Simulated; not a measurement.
ZnS: S on a Zn site

Level of theory: DFT PBE, scalar-relativistic, plane waves, PAW. Run with 420 eV cutoff, 2×2×2 k-mesh, shifted by half a step, Gaussian smearing of 0.01 eV, collinear spin in charge +1 alone.

Host crystal, relaxed:

```cif
data_structure
_symmetry_space_group_name_H-M 'P 1'
_symmetry_Int_Tables_number 1
_cell_length_a 3.8483
_cell_length_b 3.8483
_cell_length_c 3.8483
_cell_angle_alpha 60.000
_cell_angle_beta 60.000
_cell_angle_gamma 60.000
_cell_volume 40.30
loop_
_atom_site_label
_atom_site_type_symbol
_atom_site_fract_x
_atom_site_fract_y
_atom_site_fract_z
_atom_site_occupancy
Zn1 Zn 0.00000 0.00000 0.00000 1
S1 S 0.25000 0.25000 0.25000 1
```

Supercell of 32 atoms, rows in host cell vectors: -1 3 -1; 3 -1 -1; -1 -1 -1. Atoms relax at the host's cell from a start displaced at random by 0.05 Å near the defect, so other minima may exist. The cell is small, so energies carry finite-size errors of tenths of an eV. The host's Kohn–Sham gap is 2.02 eV. Atoms are taken from and returned to the elements' standard states. Charged cells are corrected for image charges with the computed static dielectric tensor (mean 9.4) and aligned with the host's potential at far atoms (alignment terms reach 0.10 eV; the program doubts the alignment in some charges, where it is up to 0.10 eV). No band-filling term is added, and the Fermi level counts from the host's valence band top.

Defect: S on a Zn site at (0.000, 0.000, 0.000) of the host cell.

Task: What is the formation energy of the neutral defect?

Result: 3.94 eV.

Task: Does the neutral defect carry a moment, and how do its surroundings relax?

Result: The neutral run had no spin polarisation, so a moment wasn't tested. The nearest neighbours before are 4 S at 2.36 Å; after relaxation the atoms near the site are 2 S at 2.35 Å, 1 S at 2.36 Å; the largest move is 0.77 Å.

Task: Charges +2, +1, 0 were computed. Which is stable where in the gap?

Result: Among the charges computed the stable one is +1 at the valence band top, changing to 0 at 0.21 eV. In charge +2 the extra carrier would gain by moving to a band edge of the host, so it isn't bound in the gap. Levels between neighbouring charges: (+2/+1) -0.26 eV, (+1/0) 0.21 eV.

Timing: 6 of the runs behind this (inputs of 2 to 32 atoms) took 10 s to 7.1 min of wall time each (median 40 s), on 1 to 10 threads of various AMD EPYC, Arm Neoverse and Intel Xeon processors (where recorded). For example: PBE single point, 16 s on 4 threads; PBE relaxation (3 runs), 55 s to 7.1 min each on 4 threads. Launch command of the longest: `dft run input.yaml --threads 4 --pin off --max-ram 10240MiB --backend cpu --events-out ev --progress --plain --runs-dir out`. The times give a sense of scale, and aren't a controlled comparison. Some machines were shared with other jobs. The program was a development build.
